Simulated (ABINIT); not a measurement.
The system is CaC2.

```
CELL_PARAMETERS angstrom
-1.93430 1.93430 3.20211
1.93430 -1.93430 3.20211
1.93430 1.93430 -3.20211
ATOMIC_POSITIONS crystal
Ca 0.00000 0.00000 0.00000
C 0.40211 0.40211 0.00000
C 0.59789 0.59789 0.00000
```

The cell comes from a database or a generator and needn't be the stable form of this composition.

Base run:

| Item | Value |
| --- | --- |
| Program | ABINIT 10.8.3 (patched build) |
| Functional | PBE |
| Potentials or basis | PseudoDojo NC SR PBE v0.4.1 standard |
| Cutoff | 844 eV |
| k mesh | 8 × 8 × 8 |
| Occupations | fermi-dirac, width 0.05 eV |
| Spin | no spin polarisation |

Its results: band gap on the k mesh 1.34 eV, indirect (least direct gap 2.38 eV); largest force 0.553 eV/Å.

Question: The run is repeated on the same cell with these changes: functional from PBE to LDA; potentials or basis from PseudoDojo NC SR PBE v0.4.1 standard to PseudoDojo NC SR LDA v0.4.1 standard. What comes out?

Answer: Band gap on the k mesh 1.18 eV, indirect (least direct gap 2.23 eV); largest force 0.337 eV/Å.

A k mesh can miss the band edges.

Wall time of the runs with 3 atoms in the input: LDA single point, 65 s; PBE single point, 69 s. They ran on one thread of Arm Neoverse V1. Launch command: `abinit run.abi > log 2>&1`. The times give a sense of scale, and aren't a controlled comparison. The hosts were shared, so the times are rough.
